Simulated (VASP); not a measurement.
# MgSe (I4/mmm) in VASP: notebook

The runs below take MgSe through single point, with PBEsol.

All numbers are computed with VASP 6.6.1; they aren't measurements. Logs are shortened: lines on timing, memory, paths and dates and some standing lists are left out, and cuts for length are marked.

### Step 1. The cell of the first run

Symmetry: I4/mmm, No. 139, tetragonal system. Conventional cell: a = 3.951 Å, b = 3.951 Å, c = 5.724 Å, α = 90.00°, β = 90.00°, γ = 90.00°. Around Mg (site symmetry 4/mmm) lie 6 Se at 2.79 to 2.86 Å. Se (site symmetry 4/mmm) has 6 Mg at 2.79 to 2.86 Å as nearest neighbours.

### Step 2. Single point, PBEsol (strain +0.025 along x and y, +0.050 along z, atoms carried along)

Contents of INCAR:

```
SYSTEM = MgSe
ALGO = Normal ; EDIFF = 1E-6
ENCUT = 520 ; GGA = PS
ISIF = 2 ; ISMEAR = 0
LASPH = .True. ; LCHARG = .False.
LREAL = .False. ; LWAVE = .False.
NBANDS = 11 ; NELM = 60
PREC = Accurate ; SIGMA = 0.05
```

Contents of KPOINTS:

```
k-points
0
Gamma
  8 8 8
  0 0 0
```

Contents of POSCAR:

```
MgSe
1.0
    0.0000000000      2.7936375000      2.8617750000
    2.7936375000      0.0000000000      2.8617750000
    2.7936375000      2.7936375000      0.0000000000
Mg Se
1 1
Direct
    0.0000000000      0.0000000000      0.0000000000
    0.5000000000      0.5000000000      0.5000000000
```

Potentials or basis: VASP PAW PBE potentials, release 64 (Mg, Se).

Run with:

```bash
$ cat potpaw_PBE.64/Mg/POTCAR potpaw_PBE.64/Se/POTCAR > POTCAR
$ mpirun -np 1 vasp_std > vasp.out
```

OUTCAR:

```text
SYSTEM = MgSe
   EDIFF = 1E-6
   ENCUT = 520
   GGA = PS
   ISIF = 2
   ISMEAR = 0
   LASPH = .True.
   LREAL = .False.
   NELM = 60
   PREC = Accurate

 ion  position               nearest neighbor table
   1  0.000  0.000  0.000-   2 2.79   2 2.79   2 2.79   2 2.79   2 2.86   2 2.86
   2  0.500  0.500  0.500-   1 2.79   1 2.79   1 2.79   1 2.79   1 2.86   1 2.86

  LATTYP: Found a body centered tetragonal cell.
 ALAT       =     3.9508000409
 C/A-ratio  =     1.4487065761

  Lattice vectors:

 A1 = (  -2.7936375000,   0.0000000000,   2.8617750000)
 A2 = (   2.7936375000,   0.0000000000,   2.8617750000)
 A3 = (   0.0000000000,   2.7936375000,  -2.8617750000)

Analysis of symmetry for initial positions (statically):
=====================================================================
 Subroutine PRICEL returns:
 Original cell was already a primitive cell.

 Routine SETGRP: Setting up the symmetry group for a
 body centered tetragonal supercell.

 Subroutine GETGRP returns: Found 16 space group operations
 (whereof 16 operations were pure point group operations)
 out of a pool of 16 trial point group operations.

The static configuration has the point symmetry D_4h.

Analysis of symmetry for dynamics (positions and initial velocities):
=====================================================================
 Subroutine PRICEL returns:
 Original cell was already a primitive cell.

 Routine SETGRP: Setting up the symmetry group for a
 body centered tetragonal supercell.

 Subroutine GETGRP returns: Found 16 space group operations
 (whereof 16 operations were pure point group operations)
 out of a pool of 16 trial point group operations.

The dynamic configuration has the point symmetry D_4h.

 Subroutine INISYM returns: Found 16 space group operations
 (whereof 16 operations are pure point group operations),
 and found     1 'primitive' translations

----------------------------------------------------------------------------------------

                                     Primitive cell

  volume of cell :      44.6689

  direct lattice vectors                    reciprocal lattice vectors
     0.000000000  2.793637500  2.861775000    -0.178978124  0.178978124  0.174716740
     2.793637500  0.000000000  2.861775000     0.178978124 -0.178978124  0.174716740
     2.793637500  2.793637500  0.000000000     0.178978124  0.178978124 -0.174716740

  length of vectors
     3.999270763  3.999270763  3.950800041     0.307558576  0.307558576  0.307558576

  position of ions in fractional coordinates (direct lattice)
     0.000000000  0.000000000  0.000000000
     0.500000000  0.500000000  0.500000000

  ion indices of the primitive-cell ions
   primitive index   ion index
                 1           1
                 2           2

----------------------------------------------------------------------------------------

 KPOINTS: k-points

Automatic generation of k-mesh.
 Grid dimensions read from file:
 generate k-points for:    8    8    8

 Generating k-lattice:

  Cartesian coordinates                     Fractional coordinates (reciprocal lattice)
    -0.022372266  0.022372266  0.021839593     0.125000000 -0.000000000  0.000000000
     0.022372266 -0.022372266  0.021839593    -0.000000000  0.125000000  0.000000000
     0.022372266  0.022372266 -0.021839593     0.000000000  0.000000000  0.125000000

  Length of vectors
     0.038444822  0.038444822  0.038444822

  Shift w.r.t. Gamma in fractional coordinates (k-lattice)
     0.000000000  0.000000000  0.000000000

 Subroutine IBZKPT returns following result:
 ===========================================

 Found     59 irreducible k-points:

 Following reciprocal coordinates:
            Coordinates               Weight
  0.000000  0.000000  0.000000      1.000000
  0.125000  0.000000  0.000000      8.000000
  0.250000  0.000000  0.000000      8.000000
  0.375000  0.000000  0.000000      8.000000
  0.500000  0.000000  0.000000      4.000000
  0.125000  0.125000  0.000000      2.000000
[... 16 lines left out ...]
  0.250000  0.000000  0.125000     16.000000
  0.375000  0.000000  0.125000     16.000000
 [... further k-points ...]
   k-points           NKPTS =     59   k-points in BZ     NKDIM =     59   number of bands    NBANDS=     11
   number of dos      NEDOS =    301   number of ions     NIONS =      2
   total plane-waves  NPLWV =  27000
   dimension x,y,z NGX =    30 NGY =   30 NGZ =   30
   dimension x,y,z NGXF=    60 NGYF=   60 NGZF=   60
   ions per type =               1   1
   NGX,Y,Z   is equivalent  to a cutoff of  12.47, 12.47, 12.62 a.u.
   NGXF,Y,Z  is equivalent  to a cutoff of  24.94, 24.94, 25.25 a.u.
 SYSTEM =  MgSe
   PREC   = accura    normal or accurate (medium, high low for compatibility)
   ISTART =      0    job   : 0-new  1-cont  2-samecut
   ICHARG =      2    charge: 1-file 2-atom 10-const
   ISPIN  =      1    spin polarized calculation?
   LNONCOLLINEAR =      F non collinear calculations
   LSORBIT =      F    spin-orbit coupling
   LASPH  =      T    aspherical Exc in radial PAW
   ENCUT  =  520.0 eV  38.22 Ry    6.18 a.u.   7.44  7.44  7.35*2*pi/ulx,y,z
   NELM   =     60;   NELMIN=  2; NELMDL= -5     # of ELM steps
   EDIFF  = 0.1E-05   stopping-criterion for ELM
   LREAL  =      F    real-space projection
   EDIFFG = 0.1E-04   stopping-criterion for IOM
   NSW    =      0    number of steps for IOM
   IBRION =     -1    ionic relax: 0-MD 1-quasi-New 2-CG
   NFREE  =      0    steps in history (QN), initial steepest desc. (CG)
   ISIF   =      2    stress and relaxation
   ISYM   =      2    0-nonsym 1-usesym 2-fastsym
   POTIM  = 0.5000    time-step for ionic-motion
   TEBEG  =    0.0;   TEEND  =   0.0 temperature during run
   PSTRESS=    0.0 pullay stress
   NELECT =       8.0000    total number of electrons
   NUPDOWN=      -1.0000    fix difference up-down
   EMIN   =  10.00;   EMAX   =-10.00  energy-range for DOS
   EFERMI =   0.00;   METHOD = LEGACY
   ISMEAR =     0;   SIGMA  =   0.05  broadening in eV -4-tet -1-fermi 0-gaus
   EFERMI_NEDOS =   21; number of points for ismear=-14 and -15
   IALGO  =     38    algorithm
   IMIX   =      4    mixing-type and parameters
     AMIX     =   0.40;   BMIX     =  1.00
     AMIX_MAG =   1.60;   BMIX_MAG =  1.00
  volume/ion in A,a.u.               =      22.33       150.72
  Fermi-wavevector in a.u.,A,eV,Ry     =   0.922790  1.743821 11.585928  0.851542
  Thomas-Fermi vector in A             =   2.048356
   LORBIT       =      0    0 simple, 1 ext, 2 COOP (PROOUT), +10 PAW based schemes
   GGA     = PS    functional components
   LHFCALC =     F    Hartree Fock is set to
   AEXX    =    0.0000 exact exchange contribution
   IVDW    =     0    specifies the selected vdW correction
   LEPSILON=     F    determine dielectric tensor
   LRPA    =     F    only Hartree local field effects (RPA)
 non-spin polarized calculation
 Gauss-broadening in eV      SIGMA  =   0.05
  energy-cutoff  :      520.00
  volume of cell :       44.67
 maximum number of plane-waves:      1243
 NGX is ok and might be reduce to    30
   NGX = 15   NGY = 15   NGZ = 15

 number of electron       8.0000000 magnetization

 Free energy of the ion-electron system (eV)
  ---------------------------------------------------
  ext. energy  EPLUGINS =         0.00000000
  ---------------------------------------------------
  free energy    TOTEN  =        -8.02702967 eV

  energy without entropy =       -8.02702967  energy(sigma->0) =       -8.02702967

 E-fermi :   2.7017     XC(G=0):  -9.2282

 val. band max:        2.4323749365   @ k =   0.0000   0.0000   0.0000
 cond. band min:       3.9352996576   @ k =   0.5000   0.0000   0.5000
 fundamental gap:      1.5029247211
 Fermi energy:         2.7017317434

 k-point     1 :       0.0000    0.0000    0.0000
  band No.  band energies     occupation
      1     -10.1081      2.00000
      2       2.3181      2.00000
      3       2.3181      2.00000
      4       2.4324      2.00000
      5       4.2532      0.00000
      6       9.5690      0.00000
      7       9.7845      0.00000
      8       9.7845      0.00000
      9      11.9350      0.00000
     10      12.2860      0.00000
     11      12.4862      0.00000

 k-point     2 :       0.1250    0.0000    0.0000
  band No.  band energies     occupation
      1      -9.9968      2.00000
      2       1.1728      2.00000
      3       2.2474      2.00000
      4       2.3019      2.00000
      5       5.2635      0.00000
      6       9.3131      0.00000
      7       9.7800      0.00000
      8       9.9757      0.00000
      9      10.9217      0.00000
     10      11.1505      0.00000
     11      12.4950      0.00000

 k-point     3 :       0.2500    0.0000    0.0000
  band No.  band energies     occupation
      1      -9.7025      2.00000
      2      -0.4425      2.00000
      3       2.0923      2.00000
      4       2.0927      2.00000
      5       6.0360      0.00000
      6       9.0683      0.00000
      7       9.3555      0.00000
      8       9.5849      0.00000
      9      11.6572      0.00000
     10      11.6937      0.00000
     11      11.8495      0.00000
[... 267 lines left out ...]
 k-point    23 :       0.2500    0.0000    0.1250
  band No.  band energies     occupation
      1      -9.7222      2.00000
      2      -0.0441      2.00000
      3       1.7664      2.00000
      4       1.8821      2.00000
      5       6.4664      0.00000
      6       8.5006      0.00000
      7       8.6858      0.00000
      8      10.1661      0.00000
      9      11.0979      0.00000
     10      12.5156      0.00000
     11      13.2195      0.00000

 k-point    24 :       0.3750    0.0000    0.1250
  band No.  band energies     occupation
      1      -9.3917      2.00000
      2      -1.2567      2.00000
      3       1.5496      2.00000
      4       1.6361      2.00000
      5       6.5530      0.00000
      6       7.9209      0.00000
      7       9.3452      0.00000
      8       9.6639      0.00000
      9      11.8860      0.00000
     10      13.5464      0.00000
     11      14.1655      0.00000

 [... further k-points ...]

------------------------ aborting loop because EDIFF is reached ----------------------------------------

  FORCE on cell =-STRESS in cart. coord.  units (eV):
  Direction    XX          YY          ZZ          XY          YZ          ZX
  --------------------------------------------------------------------------------------
  -------------------------------------------------------------------------------------
  Total       -1.3530016     -1.3530016     -1.6828364      0.0000000     -0.0000000      0.0000000
  in kB      -48.5292203    -48.5292203    -60.3596743      0.0000000     -0.0000000      0.0000000
  external PRESSURE =     -52.4727050 kB  Pullay stress =       0.0000000 kB

 VOLUME and BASIS-vectors are now :
 -----------------------------------------------------------------------------
  energy-cutoff  :      520.00
  volume of cell :       44.67
      direct lattice vectors                 reciprocal lattice vectors
     0.000000000  2.793637500  2.861775000    -0.178978124  0.178978124  0.174716740
     2.793637500  0.000000000  2.861775000     0.178978124 -0.178978124  0.174716740
     2.793637500  2.793637500  0.000000000     0.178978124  0.178978124 -0.174716740

 POSITION                                       TOTAL-FORCE (eV/Angst)
 -----------------------------------------------------------------------------------
      0.00000      0.00000      0.00000        -0.000000      0.000000      0.000000
      2.79364      2.79364      2.86178         0.000000     -0.000000     -0.000000
 -----------------------------------------------------------------------------------
    total drift:                               -0.000000     -0.000000      0.000000

  FREE ENERGIE OF THE ION-ELECTRON SYSTEM (eV)
  ---------------------------------------------------
  free  energy   TOTEN  =        -8.0270296684 eV

  energy  without entropy=       -8.0270296684  energy(sigma->0) =       -8.02702967
```

Wall time 21 s (1 thread of Intel Xeon Platinum 8488C (Sapphire Rapids), shared host); peak memory 0.18 GiB.

What came out:

```
Free energy            : -8.0270 eV
Pressure               : -5.2 GPa
Band gap on the k mesh : 1.50 eV, indirect (least direct gap 1.82 eV)
```

Stress tensor (GPa, compression positive):
```
-4.85  0.00  0.00
 0.00 -4.85  0.00
 0.00  0.00 -6.04
```

Caveat: the PAW data sets were made with another functional, which shifts forces and pressure a little. A k mesh can miss the band edges.

(Part 1 of 2 ends here.)
